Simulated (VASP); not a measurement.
Input of a VASP 6.6.1 run:

File INCAR:

```
PREC = Accurate ; ENCUT = 520
EDIFF = 1E-7 ; ISMEAR = -1
SIGMA = 0.05 ; LREAL = F
LASPH = T ; NELM = 120
ALGO = Normal ; ISIF = 2
LWAVE = F ; LCHARG = F
ISPIN = 2 ; MAGMOM = 0 0 0 0 4 4
LORBIT = 11 ; LMAXMIX = 4
GGA = PE ; NBANDS = 54
```

File KPOINTS:

```
Automatic mesh
0
Gamma
  6 6 6
```

File POSCAR:

```
MnSn2
1.0
   -3.3295000000      3.3295000000      2.7235000000
    3.3295000000     -3.3295000000      2.7235000000
    3.3295000000      3.3295000000     -2.7235000000
Sn Mn
4 2
Direct
    0.8377000000      0.6623000000      0.5000000000
    0.3377000000      0.8377000000      0.1754000000
    0.1623000000      0.3377000000      0.5000000000
    0.6623000000      0.1623000000      0.8246000000
    0.7500000000      0.7500000000      0.0000000000
    0.2500000000      0.2500000000      0.0000000000
```

Potentials or basis: VASP PAW PBE potentials, release 64 (Sn_d, Mn_pv).

Launch:

```sh
$ cat potpaw_PBE.64/Sn_d/POTCAR potpaw_PBE.64/Mn_pv/POTCAR > POTCAR
$ mpirun -np 1 vasp_std > vasp.out
```

Problem. Predict the pressure.

Solution. -1.0 GPa.

Problem. What does it give for the band gap on the k mesh?

Solution. None (metal or under the smearing width).

Problem. Predict the largest force.

Solution. 0.172 eV/Å.

Problem. Predict the site moments.

Solution. Sn -0.11; Mn +2.51 μB.

Forces on the atoms (eV/Å):
```
Sn   0.122 -0.122  0.000
Sn  -0.122 -0.122  0.000
Sn  -0.122  0.122  0.000
Sn   0.122  0.122  0.000
Mn   0.000  0.000  0.000
Mn   0.000  0.000  0.000
```

Time and hardware: the PBE single point behind this (6 atoms in its input) needed 3.4 min of wall time on one MPI rank of Intel Xeon 6975P-C (Granite Rapids). The host was shared with other jobs, which can slow a run.
